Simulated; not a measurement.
SiO2, 9 atoms in the cell. Symmetry: P3_121, No. 152, trigonal system. The conventional cell has a = 4.915 Å, b = 4.915 Å, c = 5.431 Å, α = 90.00°, β = 90.00°, γ = 120.00°. Si (site symmetry 2) has 4 O at 1.61 to 1.62 Å as nearest neighbours. O (site symmetry 1) has 2 Si at 1.61 to 1.62 Å as nearest neighbours. The cell comes from a database or a generator and needn't be the stable form of this composition.

```yaml
Program: an electronic-structure code
Task: relaxation of cell and atoms
Functional: BLYP
Potentials_or_basis: built-in PAW
Cutoff: "420 eV (not typed: the program's choice for these potentials)"
k_mesh: 6 × 6 × 5
Occupations: fermi-dirac, width 0.05 eV
Spin: no spin polarisation
```

Potentials or basis: built-in PAW.

Command:

```sh
$ dft run input.yaml --threads 4 --pin off --max-ram 11264MiB --backend cpu --events-out ev --progress --plain --runs-dir out
```

Hardware: 4 threads of Arm Neoverse V1 (shared host).

Q: How long does it take, and how much memory?

A: It took 46 s on 4 threads of Arm Neoverse V1 (shared host), peak memory 0.43 GiB. Counts: scf iterations 71, plane waves 2461, k points 27, bands 33, ion steps 13.
